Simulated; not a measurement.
# How much do the gradients of Ti4AlN3 depend on the method?

Cell: an entry of the Crystallography Open Database (COD), its atoms then relaxed with PBE in this cell.

Space group P6_3/mmc (No. 194); a = 2.9910, c = 23.3960 Å, γ = 120.00°.

| site | Wyckoff | site symmetry | x | y | z |
| --- | --- | --- | --- | --- | --- |
| Ti1 | 4e | 3m. | 0.0000 | 0.0000 | 0.1544 |
| Ti5 | 4f | 3m. | 0.3333 | 0.6667 | 0.0539 |
| Al | 2c | -6m2 | 0.3333 | 0.6667 | 0.2500 |
| N11 | 2a | -3m. | 0.0000 | 0.0000 | 0.0000 |
| N13 | 4f | 3m. | 0.6667 | 0.3333 | 0.1057 |

One atom of each set is listed.

First run. Computed with an electronic-structure code: DFT, PBE, plane waves and PAW, scalar-relativistic, 420 eV cutoff, Γ-centred 14×14×2 k-points, Fermi–Dirac smearing 0.05 eV.

```
site  V_zz (10²¹ V/m²)     η
 Ti1              1.41  0.00
 Ti5             -0.48  0.00
  Al             -4.20  0.00
 N11             -0.31  0.00
 N13              0.14  0.00
```

Second run. The same atoms and settings, except that the functional is r2SCAN and the cutoff is 500 eV.

**Question.** Given the first result, estimate the second.

**Answer.** 

| site | V_zz | η | change of V_zz |
| --- | --- | --- | --- |
| Ti1 | 1.33 | 0.00 | -0.08 |
| Ti5 | -0.48 | 0.00 | 0.00 |
| Al | -4.09 | 0.00 | +0.11 |
| N11 | -0.30 | 0.00 | +0.01 |
| N13 | 0.16 | 0.00 | +0.02 |

The largest change of V_zz is on Al, from -4.20 to -4.09. In per cent, |V_zz| changes by -3 on Al (all sites that start above 2).

The run finds no gap above 0.1 eV (a metal, or nearly one), so the gradients can move by 10 % or more with the k-mesh.
For the second run: With these PAW files V_zz is typically within 2 to 3 % of all-electron values, but misses above 10 % occur on Al.

Run times: of two timed runs behind this (inputs of 16 atoms), the shorter took 27 s of wall time and the longer 70 s, on 4 threads of Intel Xeon Platinum 8259CL (Skylake/Cascade Lake). Launch command: `dft run input.yaml --threads 4 --pin off --max-ram 8192MiB --backend cpu --events-out ev --progress --plain --runs-dir out`. The hosts were shared, so the times are rough. The program was a development build.
